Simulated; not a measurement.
# Energy landscape near a Na₃Hg structure

Method: DFT PBEsol, scalar-relativistic, plane waves, PAW.

Plane waves to 420 eV, a k mesh through Γ of 9×9×9 on the computed 4-atom cell and Gaussian smearing (0.10 eV); no spin polarisation.

Reference cell:

```xyz
4
Lattice="2.6879 1.5519 4.4009 -2.6879 1.5519 4.4009 0.0000 -3.1037 4.4009" Properties=species:S:1:pos:R:3 pbc="T T T"
Na    0.0000    0.0000    6.6013
Na    0.0000    0.0000    3.3055
Na    0.0000    0.0000    9.8971
Hg    0.0000    0.0000    0.0000
```

Each variant moves atoms of this cell by the vectors given, if any (Å), and then applies a symmetric strain (tensor components, Cartesian axes). The reference cell isn't relaxed at this level. Energies are per atom at zero smearing, counted from the lowest variant. Pressure is positive in compression.

1. strain (xx yy zz yz xz xy, %) 0.27 1.32 2.22 -0.17 -0.29 -0.91; moves: Na2 (0.046, 0.027, -0.205); Na3 (-0.046, -0.027, 0.205)
2. strain (xx yy zz yz xz xy, %) 1.39 1.39 -7.61 0.00 0.00 0.00; moves: Na2 (0.000, 0.000, -0.212); Na3 (0.000, 0.000, 0.212)
3. strain (xx yy zz yz xz xy, %) -1.01 -1.01 -4.01 0.00 0.00 0.00; moves: Na2 (0.000, 0.000, 0.141); Na3 (0.000, 0.000, -0.141)

```csv
result,ΔE (meV/atom),P (GPa),largest force (eV/Å)
A,0.0,1.02,0.30
B,19.8,1.40,0.48
C,2.7,-0.29,0.31
```

(1) Which variant gave which result?

Spin–orbit coupling is left out, which can shift energies with elements as heavy as these.

## Answers

(1) A is 3, B is 2, C is 1.

Cost: 3 timed runs behind this (PBEsol single point; inputs of 4 atoms) took 21 s to 2 min of wall time each, on one thread (processor not recorded). Launch command: `dft run input.yaml --threads 1 --pin off --max-ram 1331MiB --backend cpu --events-out ev --progress --plain --runs-dir out`. The program was a development build.
